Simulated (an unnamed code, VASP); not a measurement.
## Two plane-wave programs on RbCl

POSCAR

```
RbCl
1.0
    4.0540496253      0.0000000000      0.0000000000
    0.0000000000      4.0540496253      0.0000000000
    0.0000000000      0.0000000000      4.0540496253
Rb Cl
1 1
Direct
    0.0000000000      0.0000000000      0.0000000000
    0.5000000000      0.5000000000      0.5000000000
```

File INCAR.step1:

```
SYSTEM = RbCl
PREC = Accurate
ENCUT = 520
ISMEAR = 0
SIGMA = 0.05
LREAL = .False.
LASPH = .True.
NELM = 100
NBANDS = 15
GGA = PE
ALGO = Normal
EDIFF = 1E-4
LWAVE = .True.
LCHARG = .False.
```

File INCAR.step2:

```
SYSTEM = RbCl
PREC = Accurate
ENCUT = 520
EDIFF = 1E-6
ISMEAR = 0
SIGMA = 0.05
LREAL = .False.
LASPH = .True.
NELM = 100
ALGO = Normal
ISIF = 2
LWAVE = .False.
LCHARG = .False.
METAGGA = R2SCAN
LMIXTAU = .True.
NBANDS = 15
ISTART = 1
```

Contents of KPOINTS:

```
regular mesh
0
Gamma
  6 6 6
  0 0 0
```

Input for the unnamed code:

```yaml
crystal:
  lattice:
    - [4.0540496253, 0.0, 0.0]
    - [0.0, 4.0540496253, 0.0]
    - [0.0, 0.0, 4.0540496253]
  atoms:
    - { symbol: Rb, position: [0.0, 0.0, 0.0] }
    - { symbol: Cl, position: [0.5, 0.5, 0.5] }
basis:
  ecutwfc: 500
kpoints:
  mp_grid: { grid: [6, 6, 6] }
hamiltonian:
  xc: r2scan
scf:
  occupations: { method: gaussian, width: 0.05 }
output:
  forces: true
  stress: true
  eigenvalues: true
```

Change from the starting cell: strain +0.030 along x and y, +0.030 along z, atoms carried along.

Alike in both runs: task single point; functional r2SCAN; k mesh 6 × 6 × 6; occupations gaussian, width 0.05 eV; no spin polarisation.

|  | VASP | unnamed code |
| --- | --- | --- |
| version | VASP 6.6.1 | unnamed code |
| potentials or method | VASP PAW PBE potentials, release 64 (Rb_sv, Cl) | scalar-relativistic, plane waves, PAW |
| plane-wave cutoff (eV) | 520 | 500 |
| valence electrons in the cell | 16 | 16 |

The unnamed code gave:

- gap on the k mesh at the Fermi level (eV): 5.34
- least direct gap on the mesh (eV): 5.44
- pressure (GPa): -1.5

Question: Estimate VASP's values.

Answer: gap on the k mesh at the Fermi level (eV): 5.35; least direct gap on the mesh (eV): 5.45; pressure (GPa): -1.5.

Caveats: the PAW data sets were made with another functional, which shifts forces and pressure a little (VASP). A k mesh can miss the band edges.

Run times:

- unnamed code: 3.5 s of wall time on 1 thread (processor not recorded), started by `dft run input.yaml --threads 1 --pin off --max-ram 1228MiB --backend cpu --events-out ev --progress --plain --runs-dir out`.

Each time is that of a single run on a host shared with other jobs, which can slow it. A time includes anything else that the run computed. The unnamed code was a development build.
